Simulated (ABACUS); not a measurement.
ZnSe (Stilleite):

```
Se Zn
1.0
     0.00000    2.83380    2.83380
     2.83380    0.00000    2.83380
     2.83380    2.83380    0.00000
Se Zn
1 1
Direct
  0.75000 0.75000 0.75000
  0.00000 0.00000 0.00000
```

Base run:

| Quantity | Value |
| --- | --- |
| Program | ABACUS 3.10.1 |
| Functional | PBEsol |
| Potentials or basis | unnamed-code NC PBE |
| Cutoff | 1184 eV |
| Density cutoff | 4735 eV |
| Basis | plane waves |
| k mesh | 6 × 6 × 6 |
| Occupations | fermi-dirac, width 0.05 eV |
| Spin | no spin polarisation |

Its results: band gap on the k mesh 1.15 eV, direct.

**Question.** The run is repeated on the same cell with these changes: functional from PBEsol to BLYP; potentials or basis from unnamed-code NC PBE to SPMS ONCV 1.0 PBE. What comes out?

**Answer.** Band gap on the k mesh 1.23 eV, direct.

A k mesh can miss the band edges.

Not every run made on this cell is shown here.

Cost: of two timed runs behind this (inputs of 2 atoms), the shorter took 6.8 s of wall time and the longer 11 s, on 4 MPI ranks of Intel Xeon 6975P-C (Granite Rapids) or Intel Xeon Platinum 8259CL (Skylake/Cascade Lake). The hosts were shared with other jobs, which can slow a run.
